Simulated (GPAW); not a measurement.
# CdSe (Cadmoselite) (P6_3mc) in GPAW: notebook, part 2 of 2

GPAW 26.7.0. The steps go on from the part before.

### Step 3. Relaxation of cell and atoms, WC

run.py reads:

```python
from ase.filters import FrechetCellFilter
from ase.io import read, write
from ase.optimize import BFGS
from gpaw import GPAW, PW, setup_paths

setup_paths.insert(0, '.')

atoms = read('POSCAR')

calc = GPAW(mode=PW(600),
            xc='WC',
            kpts={'size': (5, 5, 3), 'gamma': True},
            occupations={'name': 'fermi-dirac', 'width': 0.05},
            nbands=31,
            convergence={'density': 1e-06, 'energy': 1e-06, 'eigenstates': 1e-10},
            maxiter=150,
            txt='gpaw.txt')
atoms.calc = calc
opt = BFGS(FrechetCellFilter(atoms), trajectory='relax.traj', logfile='-')
done = opt.run(fmax=0.01, steps=100)
calc.write('gs.gpw')
write('result.traj', atoms)
print('Converged:', done)
print('Cell:', atoms.cell.cellpar().round(4))
print('Volume:', round(atoms.get_volume(), 4))
print(atoms.get_scaled_positions().round(5))
```

POSCAR reads:

```
CdSe
1.0
    4.3000000000      0.0000000000      0.0000000000
   -2.1500000000      3.7239092363      0.0000000000
    0.0000000000      0.0000000000      7.0200000000
Cd Se
2 2
Direct
    0.6666666667      0.3333333333      0.5000000000
    0.3333333333      0.6666666667      0.0000000000
    0.6666666667      0.3333333333      0.8850000000
    0.3333333333      0.6666666667      0.3850000000
```

Potentials or basis: PAW data sets generated in the run's folder for this functional, pw.

On the command line:

```console
gpaw-setup -f WC Cd Se
OMP_NUM_THREADS=1 python run.py
```

gpaw.txt:

```text
__  _  _
 | _ |_)|_||  |
 |__||  | ||/\| - 26.7.0

Input parameters:
  mode=PW(ecut=600.0),
  convergence={'density': 1e-06, 'energy': 1e-06, 'eigenstates': 1e-10},
  kpts=MonkhorstPack(size=(5, 5, 3), gamma=True),
  maxiter=150,
  nbands=31,
  occupations=Occupations(name='fermi-dirac', width=0.05),
  xc=XC(name='WC')

Diagonalizing LCAO Hamiltonian
Converting LCAO to pw mode

            Se

        Se  Cd

        Cd

Atoms  # Å, Bohr magnetons
|   | symbol |         x |        y |        z |    initial magnetic moments |
|---|--------|-----------|----------|----------|-----------------------------|
| 0 |     Cd |  2.150000 | 1.241303 | 3.510000 | ( 0.0000,  0.0000,  0.0000) |
| 1 |     Cd | -0.000000 | 2.482606 | 0.000000 | ( 0.0000,  0.0000,  0.0000) |
| 2 |     Se |  2.150000 | 1.241303 | 6.212700 | ( 0.0000,  0.0000,  0.0000) |
| 3 |     Se | -0.000000 | 2.482606 | 2.702700 | ( 0.0000,  0.0000,  0.0000) |
[... 228 lines left out ...]
Interpolating wave functions to new cell

            Se

        Se  Cd

        Cd

Atoms  # Å, Bohr magnetons
|   | symbol |         x |        y |        z |    initial magnetic moments |
|---|--------|-----------|----------|----------|-----------------------------|
| 0 |     Cd |  2.150954 | 1.241854 | 3.511226 | ( 0.0000,  0.0000,  0.0000) |
| 1 |     Cd | -0.000000 | 2.483707 | 0.003868 | ( 0.0000,  0.0000,  0.0000) |
| 2 |     Se |  2.150954 | 1.241854 | 6.204154 | ( 0.0000,  0.0000,  0.0000) |
| 3 |     Se | -0.000000 | 2.483707 | 2.696797 | ( 0.0000,  0.0000,  0.0000) |

Unit cell  # Å
| periodic |         x |        y |         z |  lengths |     angles |
|----------|-----------|----------|-----------|----------|------------|
|      yes |  4.301907 | 0.000000 |  0.000000 | 4.301907 |  90.000000 |
|      yes | -2.150954 | 3.725561 | -0.000000 | 4.301907 |  90.000000 |
|      yes |  0.000000 | 0.000000 |  7.014715 | 7.014715 | 120.000000 |

Number of symmetries: 6
Symmetry operations  # r_c * U_cc + t_c -> r_c
|   | kind |            matrix            |
|---|------|------------------------------|
| 0 |  σ   |  1, 1, 0,  0,-1, 0,  0, 0, 1 |
| 1 |  E   |  1, 0, 0,  0, 1, 0,  0, 0, 1 |
| 2 |  C3  |  0, 1, 0, -1,-1, 0,  0, 0, 1 |
| 3 |  σ   |  0,-1, 0, -1, 0, 0,  0, 0, 1 |
| 4 |  σ   | -1, 0, 0,  1, 1, 0,  0, 0, 1 |
| 5 |  C3  | -1,-1, 0,  1, 0, 0,  0, 0, 1 |
[... 193 lines left out ...]
Stress tensor  # eV/Ang^3
|         x |         y |         z |
|-----------|-----------|-----------|
| -0.003594 |  0.000000 |  0.000000 |
|  0.000000 | -0.003594 | -0.000000 |
|  0.000000 | -0.000000 |  0.006494 |

Forces  # eV/Ang
|        x |       y |        z |
|----------|---------|----------|
| -0.00000 | 0.00000 |  0.23645 |  # Cd   0
|  0.00000 | 0.00000 |  0.23645 |  # Cd   1
| -0.00000 | 0.00000 | -0.23648 |  # Se   2
|  0.00000 | 0.00000 | -0.23648 |  # Se   3

Interpolating wave functions to new cell
[... 8 lines left out ...]
Atoms  # Å, Bohr magnetons
|   | symbol |         x |        y |        z |    initial magnetic moments |
|---|--------|-----------|----------|----------|-----------------------------|
| 0 |     Cd |  2.156779 | 1.245217 | 3.519267 | ( 0.0000,  0.0000,  0.0000) |
| 1 |     Cd | -0.000000 | 2.490434 | 0.029004 | ( 0.0000,  0.0000,  0.0000) |
| 2 |     Se |  2.156779 | 1.245217 | 6.148757 | ( 0.0000,  0.0000,  0.0000) |
| 3 |     Se | -0.000000 | 2.490434 | 2.658495 | ( 0.0000,  0.0000,  0.0000) |

Unit cell  # Å
| periodic |         x |         y |         z |  lengths |     angles |
|----------|-----------|-----------|-----------|----------|------------|
|      yes |  4.313557 | -0.000000 | -0.000000 | 4.313557 |  90.000000 |
|      yes | -2.156779 |  3.735650 |  0.000000 | 4.313557 |  90.000000 |
|      yes | -0.000000 |  0.000000 |  6.980525 | 6.980525 | 120.000000 |

[... 218 lines left out ...]
| 0.00000 | -0.00000 |  0.02489 |  # Se   3
[... 223 lines left out ...]
Gap: 0.515 eV
Transition (v -> c):
  (s=0, k=0, n=17, [0.00, 0.00, 0.00]) -> (s=0, k=0, n=18, [0.00, 0.00, 0.00])
No difference between direct/indirect transitions

Stress tensor  # eV/Ang^3
|        x |         y |         z |
|----------|-----------|-----------|
| 0.000749 |  0.000000 |  0.000000 |
| 0.000000 |  0.000749 |  0.000000 |
| 0.000000 | -0.000000 | -0.000469 |

Forces  # eV/Ang
|       x |        y |        z |
|---------|----------|----------|
| 0.00000 |  0.00000 |  0.01137 |  # Cd   0
| 0.00000 | -0.00000 |  0.01140 |  # Cd   1
| 0.00000 |  0.00000 | -0.01137 |  # Se   2
| 0.00000 |  0.00000 | -0.01142 |  # Se   3
[... 227 lines left out ...]
Stress tensor  # eV/Ang^3
|         x |         y |         z |
|-----------|-----------|-----------|
|  0.000740 |  0.000000 | -0.000000 |
| -0.000000 |  0.000740 | -0.000000 |
| -0.000000 | -0.000000 | -0.000549 |

Forces  # eV/Ang
|       x |       y |        z |
|---------|---------|----------|
| 0.00000 | 0.00000 |  0.00912 |  # Cd   0
| 0.00000 | 0.00000 |  0.00915 |  # Cd   1
| 0.00000 | 0.00000 | -0.00914 |  # Se   2
| 0.00000 | 0.00000 | -0.00919 |  # Se   3

Interpolating wave functions to new cell
[... 222 lines left out ...]
Gap: 0.513 eV
Transition (v -> c):
  (s=0, k=0, n=17, [0.00, 0.00, 0.00]) -> (s=0, k=0, n=18, [0.00, 0.00, 0.00])
No difference between direct/indirect transitions

Stress tensor  # eV/Ang^3
|         x |        y |         z |
|-----------|----------|-----------|
|  0.000315 | 0.000000 | -0.000000 |
| -0.000000 | 0.000315 |  0.000000 |
| -0.000000 | 0.000000 | -0.001124 |

Forces  # eV/Ang
|        x |        y |        z |
|----------|----------|----------|
|  0.00000 |  0.00000 | -0.00550 |  # Cd   0
| -0.00000 |  0.00000 | -0.00557 |  # Cd   1
|  0.00000 |  0.00000 |  0.00547 |  # Se   2
| -0.00000 | -0.00000 |  0.00558 |  # Se   3
[... 10 lines left out ...]
Atoms  # Å, Bohr magnetons
|   | symbol |         x |        y |        z |    initial magnetic moments |
|---|--------|-----------|----------|----------|-----------------------------|
| 0 |     Cd |  2.151852 | 1.242372 | 3.527564 | ( 0.0000,  0.0000,  0.0000) |
| 1 |     Cd | -0.000000 | 2.484745 | 0.030314 | ( 0.0000,  0.0000,  0.0000) |
| 2 |     Se |  2.151852 | 1.242372 | 6.159837 | ( 0.0000,  0.0000,  0.0000) |
| 3 |     Se | -0.000000 | 2.484745 | 2.662563 | ( 0.0000,  0.0000,  0.0000) |

Unit cell  # Å
| periodic |         x |         y |         z |  lengths |     angles |
|----------|-----------|-----------|-----------|----------|------------|
|      yes |  4.303705 | -0.000000 | -0.000000 | 4.303705 |  90.000000 |
|      yes | -2.151852 |  3.727117 |  0.000000 | 4.303705 |  90.000000 |
|      yes |  0.000000 |  0.000000 |  6.994521 | 6.994521 | 120.000000 |

Number of symmetries: 6
Symmetry operations  # r_c * U_cc + t_c -> r_c
|   | kind |            matrix            |
|---|------|------------------------------|
| 0 |  σ   |  1, 1, 0,  0,-1, 0,  0, 0, 1 |
| 1 |  E   |  1, 0, 0,  0, 1, 0,  0, 0, 1 |
| 2 |  C3  |  0, 1, 0, -1,-1, 0,  0, 0, 1 |
| 3 |  σ   |  0,-1, 0, -1, 0, 0,  0, 0, 1 |
| 4 |  σ   | -1, 0, 0,  1, 1, 0,  0, 0, 1 |
| 5 |  C3  | -1,-1, 0,  1, 0, 0,  0, 0, 1 |
[... 459 lines left out ...]
Atoms  # Å, Bohr magnetons
|   | symbol |         x |        y |        z |    initial magnetic moments |
|---|--------|-----------|----------|----------|-----------------------------|
| 0 |     Cd |  2.150459 | 1.241568 | 3.531375 | ( 0.0000,  0.0000,  0.0000) |
| 1 |     Cd | -0.000000 | 2.483136 | 0.030673 | ( 0.0000,  0.0000,  0.0000) |
| 2 |     Se |  2.150459 | 1.241568 | 6.165582 | ( 0.0000,  0.0000,  0.0000) |
| 3 |     Se | -0.000000 | 2.483136 | 2.664859 | ( 0.0000,  0.0000,  0.0000) |

Unit cell  # Å
| periodic |         x |        y |         z |  lengths |     angles |
|----------|-----------|----------|-----------|----------|------------|
|      yes |  4.300917 | 0.000000 | -0.000000 | 4.300917 |  90.000000 |
|      yes | -2.150459 | 3.724704 |  0.000000 | 4.300917 |  90.000000 |
|      yes |  0.000000 | 0.000000 |  7.001423 | 7.001423 | 120.000000 |

Number of symmetries: 6
Symmetry operations  # r_c * U_cc + t_c -> r_c
|   | kind |            matrix            |
|---|------|------------------------------|
| 0 |  σ   |  1, 1, 0,  0,-1, 0,  0, 0, 1 |
| 1 |  E   |  1, 0, 0,  0, 1, 0,  0, 0, 1 |
| 2 |  C3  |  0, 1, 0, -1,-1, 0,  0, 0, 1 |
| 3 |  σ   |  0,-1, 0, -1, 0, 0,  0, 0, 1 |
| 4 |  σ   | -1, 0, 0,  1, 1, 0,  0, 0, 1 |
| 5 |  C3  | -1,-1, 0,  1, 0, 0,  0, 0, 1 |
[... 433 lines left out ...]
Stress tensor  # eV/Ang^3
|         x |         y |         z |
|-----------|-----------|-----------|
| -0.000431 |  0.000000 | -0.000000 |
|  0.000000 | -0.000431 |  0.000000 |
|  0.000000 |  0.000000 | -0.000314 |

Forces  # eV/Ang
|       x |       y |        z |
|---------|---------|----------|
| 0.00000 | 0.00000 |  0.00694 |  # Cd   0
| 0.00000 | 0.00000 |  0.00691 |  # Cd   1
| 0.00000 | 0.00000 | -0.00698 |  # Se   2
| 0.00000 | 0.00000 | -0.00694 |  # Se   3

Interpolating wave functions to new cell
[... 233 lines left out ...]
Forces  # eV/Ang
|       x |        y |        z |
|---------|----------|----------|
| 0.00000 | -0.00000 |  0.00626 |  # Cd   0
| 0.00000 | -0.00000 |  0.00628 |  # Cd   1
| 0.00000 |  0.00000 | -0.00627 |  # Se   2
| 0.00000 |  0.00000 | -0.00631 |  # Se   3

# Writing to gs.gpw (mode='')
```

Results:

- Free energy: -12.5267 eV
- Relaxed volume: 28.07 Å³/atom
- Relaxed cell: a = 4.301 Å, b = 4.301 Å, c = 7.010 Å, α = 90.00°, β = 90.00°, γ = 120.00°
- Space group after relaxing (to 0.05 Å): P6_3mc (No. 186)
- Energy gained by relaxing: 4.7 meV/atom
- Ionic steps: 11
- Pressure after relaxing: 0.0 GPa
- Largest force after relaxing: 0.006 eV/Å
- Band gap on the k mesh: 0.51 eV, direct

Forces on the atoms (eV/Å):
```
Cd   0.000  0.000  0.006
Cd   0.000  0.000  0.006
Se   0.000  0.000 -0.006
Se   0.000  0.000 -0.006
```

Step by step:
```tsv
step	energy change (eV)	largest force (eV/Å)	pressure (GPa)	volume (Å³)
1	0.0000	0.2710	0.07	112.41
2	-0.0049	0.2365	0.04	112.42
3	-0.0183	0.0249	-0.06	112.48
4	-0.0185	0.0114	-0.05	112.47
5	-0.0186	0.0092	-0.05	112.45
6	-0.0188	0.0056	0.03	112.29
7	-0.0188	0.0054	0.07	112.19
8	-0.0189	0.0002	0.09	112.15
9	-0.0189	0.0036	0.09	112.16
10	-0.0189	0.0070	0.06	112.21
11	-0.0190	0.0063	0.03	112.29
```

Final structure:
```
Cd Se
1.0
     4.30061    0.00000    0.00000
    -2.15031    3.72444    0.00000
     0.00000    0.00000    7.01038
Cd Se
2 2
Direct
  0.66667 0.33333 0.50449
  0.33333 0.66667 0.00449
  0.66667 0.33333 0.88051
  0.33333 0.66667 0.38051
```

Caveat: the real-space grid changes only in steps as the cell moves.

### Step 4. Relaxation of cell and atoms, revTPSS, target pressure -2 GPa, at which the enthalpy is minimised

run.py reads:

```python
from ase import Atoms
from ase.filters import FrechetCellFilter
from ase.io import write
from ase.optimize import BFGS
from ase.units import GPa
from gpaw import GPAW, PW

atoms = Atoms(['Cd', 'Cd', 'Se', 'Se'],
              cell=[[4.3, 0.0, 0.0],
                    [-2.15, 3.7239092363, 0.0],
                    [0.0, 0.0, 7.02]],
              scaled_positions=[[0.6666666667, 0.3333333333, 0.5],
                                [0.3333333333, 0.6666666667, 0.0],
                                [0.6666666667, 0.3333333333, 0.885],
                                [0.3333333333, 0.6666666667, 0.385]],
              pbc=True)

calc = GPAW(mode=PW(600),
            xc='MGGA_X_REVTPSS+MGGA_C_REVTPSS',
            kpts={'size': (5, 5, 3), 'gamma': True},
            occupations={'name': 'fermi-dirac', 'width': 0.05},
            nbands=31,
            convergence={'density': 1e-06, 'energy': 1e-06, 'eigenstates': 1e-10},
            eigensolver='davidson',
            maxiter=150,
            txt='gpaw.txt')
atoms.calc = calc
opt = BFGS(FrechetCellFilter(atoms, scalar_pressure=-2 * GPa), trajectory='relax.traj', logfile='-')
done = opt.run(fmax=0.05, steps=40)
calc.write('gs.gpw')
write('result.traj', atoms)
print('Converged:', done)
print('Cell:', atoms.cell.cellpar().round(4))
print('Volume:', round(atoms.get_volume(), 4))
print(atoms.get_scaled_positions().round(5))
```

Potentials or basis: GPAW PAW data sets (gpaw-data 1.2.1), pw.

On the command line:

```console
OMP_NUM_THREADS=1 python run.py
```

It converged, with:

| Item | Value |
| --- | --- |
| Free energy | 44.7503 eV |
| Relaxed volume | 30.17 Å³/atom |
| Relaxed cell | a = 4.416 Å, b = 4.416 Å, c = 7.146 Å, α = 90.00°, β = 90.00°, γ = 120.00° |
| Space group after relaxing (to 0.05 Å) | P6_3mc (No. 186) |
| Energy change on relaxing (the enthalpy is what falls) | +2.1 meV/atom |
| Ionic steps | 7 |
| Pressure after relaxing | -2.1 GPa |
| Largest force after relaxing | 0.011 eV/Å |
| Band gap on the k mesh | 0.74 eV, direct |

Forces in eV/Å, atoms in the order of the input:
```
Cd   0.000  0.000 -0.011
Cd   0.000  0.000 -0.011
Se   0.000  0.000  0.011
Se   0.000  0.000  0.011
```

Stress tensor (GPa, compression positive):
```
-2.13  0.00  0.00
 0.00 -2.13  0.00
 0.00  0.00 -1.92
```

Step by step:
```tsv
step	energy change (eV)	largest force (eV/Å)	pressure (GPa)	volume (Å³)
1	0.0000	0.2628	1.33	112.41
2	-0.0100	0.2228	0.96	113.12
3	-0.0123	0.0508	-1.36	118.63
4	-0.0039	0.0710	-1.65	119.45
5	0.0020	0.0672	-1.83	120.00
6	0.0075	0.0412	-2.01	120.54
7	0.0085	0.0111	-2.06	120.67
```

Final structure:
```cif
data_structure
_symmetry_space_group_name_H-M 'P 1'
_symmetry_Int_Tables_number 1
_cell_length_a 4.4156
_cell_length_b 4.4156
_cell_length_c 7.1462
_cell_angle_alpha 90.000
_cell_angle_beta 90.000
_cell_angle_gamma 120.000
_cell_volume 120.67
loop_
_atom_site_label
_atom_site_type_symbol
_atom_site_fract_x
_atom_site_fract_y
_atom_site_fract_z
_atom_site_occupancy
Cd1 Cd 0.66667 0.33333 0.50391 1
Cd2 Cd 0.33333 0.66667 0.00391 1
Se1 Se 0.66667 0.33333 0.88109 1
Se2 Se 0.33333 0.66667 0.38109 1
```

Levels at points of the mesh, in eV from the valence-band top:
```tsv
k point	band 16	band 17	band 18	band 19	band 20	band 21
(0.00, 0.00, 0.00)	-0.01	0.00	0.00	0.74	2.26	6.01
```

Caveat: the real-space grid changes only in steps as the cell moves; the PAW data sets were made with another functional, which shifts forces and pressure a little.

### Step 5. Summary

| task | level | potentials or basis | cell | k mesh | cutoff (eV) | maxiter | optimizer | fmax | max steps | eigensolver | gap on the mesh (eV) | pressure (GPa) | largest force (eV/Å) |
| --- | --- | --- | --- | --- | --- | --- | --- | --- | --- | --- | --- | --- | --- |
| single point | PBE | GPAW PAW data sets (gpaw-data 1.2.1), pw | as given | 6 × 6 × 3 | 450 | 120 | - | - | - | - | 0.70 | 2.0 | 0.28 |
| relaxation of cell and atoms | WC | PAW data sets generated in the run's folder for this functional, pw | relaxed | 5 × 5 × 3 | 600 | 150 | BFGS | 0.01 eV/Å | 100 | - | 0.51 | 0.0 | 0.01 |
| relaxation of cell and atoms | revTPSS | GPAW PAW data sets (gpaw-data 1.2.1), pw | relaxed to -2 GPa | 5 × 5 × 3 | 600 | 150 | BFGS | 0.05 eV/Å | 40 | davidson | 0.74 | -2.1 | 0.01 |

Alike in all rows: no spin polarisation; smearing fermi-dirac 0.05 eV.

Caveats: the real-space grid changes only in steps as the cell moves (some runs); the cutoff is short for stress and forces, so pressures can be off by a GPa or more (some runs); the PAW data sets were made with another functional, which shifts forces and pressure a little (some runs).

Total energies depend on the potentials used, so only differences within one code and one set of settings carry meaning.

### Step 6. Against experiment

Step 2. A measured gap of CdSe is 1.841 eV (2 K; a printed reference work, data compilation); the calculated 0.70 eV misses it by -1.15 eV. So large a miss can be the level of theory's own, or it may mean another phase, state or a wrong row. Spin-orbit coupling on Cd, Se is left out. The value is that of PBE, without temperature or zero-point motion. Semilocal functionals fall short of measured gaps as a rule.
